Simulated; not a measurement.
Piezoelectric tensor of H$_{6}$PbCI$_{3}$N

The calculation used DFT PBEsol, scalar-relativistic, plane waves, PAW. Plane waves to 420 eV; Γ-centred k mesh 4×4×4; fixed occupations. No spin polarisation.

Equilibrium structure at this level:
```xyz
12
Lattice="6.3150 0.0000 0.0935 0.0000 6.2268 0.0000 0.0477 0.0000 6.3940" Properties=species:S:1:pos:R:3 pbc="T T T"
H     5.2553    5.3250    0.2297
H     5.8902    0.0000    5.1802
H     1.4210    0.8450    6.4397
H     0.8526    0.0000    1.3872
H     1.4210    5.3818    6.4397
H     5.2553    0.9017    0.2297
Pb    3.0189    3.1134    3.1228
C     5.8262    0.0000    6.2767
I     2.7596    3.1134    6.2936
I     6.0572    3.1134    2.7662
I     2.6265    0.0000    3.4283
N     0.8345    0.0000    0.3453
```

Spin–orbit coupling is left out, which can shift energies with elements as heavy as these.

(1) Give the relaxed-ion proper piezoelectric stress tensor e_iJ (C/m², Voigt columns xx yy zz yz xz xy).

(2) With the elastic constants (GPa, Voigt order)
C11 = 23.4, C12 = 8.5, C13 = 9.9, C15 = -1.1, C22 = 29.7, C23 = 4.8, C33 = 30.1, C35 = -1.9, C44 = 3.3, C46 = 0.9, C55 = 2.6, C66 = 3.2 GPa; the others vanish.
find the strain coefficients d = e·C⁻¹ (pC/N).

Answers

(1)
```
x    1.02  0.05  0.05  0.00  0.15  0.00
y    0.00  0.00  0.00 -0.18  0.00  0.26
z   -0.42  0.39  0.26  0.00  0.21  0.00
```
Signs follow the orientation of the cell as given.

(2)
```
x    56.0 -12.6 -10.3   0.0  73.1   0.0
y     0.0   0.0   0.0 -85.1   0.0 106.5
z   -29.6  18.2  20.8   0.0  84.5   0.0
```

Whether H6PbCI3N exists in this form wasn't checked.

Cost: 1 run of about 110 core-minutes, on Arm Neoverse V1 (shared hosts).